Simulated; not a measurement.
**Telling polymorphs of Li₄B₂O₅ apart by ⁷Li**

Level of theory: DFT, r2SCAN, plane waves and PAW, scalar-relativistic, 500 eV cutoff. Q(⁷Li) = -40.10 mb, I = 3/2. The cells come from the Materials Project (computed, not necessarily observed phases), with the atoms as given. Calculated pressures reach 5 GPa in size and forces 0.4 eV/Å in them. Spin–orbit coupling is left out.

Task: Rank the structures by their largest ⁷Li |C_Q|, smallest first.
A.
Li4B2O5
Space group C2/c (No. 15); a = 9.6597, b = 7.1785, c = 6.0571 Å, β = 108.83°.

```
site  Wyckoff  site symmetry       x       y       z
 Li1       8f              1  0.3686  0.6968  0.2352
 Li2       8f              1  0.3661  0.0241  0.0327
   B       8f              1  0.4040  0.3487  0.3412
 O13       8f              1  0.2363  0.9115  0.2151
 O15       8f              1  0.4639  0.2007  0.4810
 O16       4e              2  0.5000  0.4546  0.2500
```
B.
Li4B2O5
Space group P-1 (No. 2); a = 4.8790, b = 7.0213, c = 7.0650 Å, α = 60.47°, β = 70.17°, γ = 75.04°.

| site | Wyckoff | site symmetry | x | y | z |
| --- | --- | --- | --- | --- | --- |
| Li1 | 2i | 1 | 0.9730 | 0.4245 | 0.2050 |
| Li2 | 2i | 1 | 0.5031 | 0.6900 | 0.9722 |
| Li3 | 2i | 1 | 0.7900 | 0.3366 | 0.6561 |
| Li4 | 2i | 1 | 0.0293 | 0.0306 | 0.3064 |
| B9 | 2i | 1 | 0.1115 | 0.1427 | 0.9186 |
| B10 | 2i | 1 | 0.5489 | 0.7244 | 0.5305 |
| O13 | 2i | 1 | 0.7354 | 0.1954 | 0.4851 |
| O14 | 2i | 1 | 0.7875 | 0.7507 | 0.3390 |
| O15 | 2i | 1 | 0.1296 | 0.2764 | 0.0097 |
| O16 | 2i | 1 | 0.6266 | 0.5923 | 0.7329 |
| O17 | 2i | 1 | 0.7927 | 0.0982 | 0.9626 |

Result: A (0.116 MHz), B (0.230 MHz).

Run times: of two timed runs behind this (inputs of 22 atoms), the shorter needed 32 s of wall time and the longer 91 s, on one thread of Intel Xeon 6975P-C (Granite Rapids) or Intel Xeon Platinum 8259CL (Skylake/Cascade Lake). Launch command: `dft run input.yaml --threads 1 --pin off --max-ram 2560MiB --backend cpu --events-out ev --progress --plain --runs-dir out`. The hosts were shared, and the program was a development build.
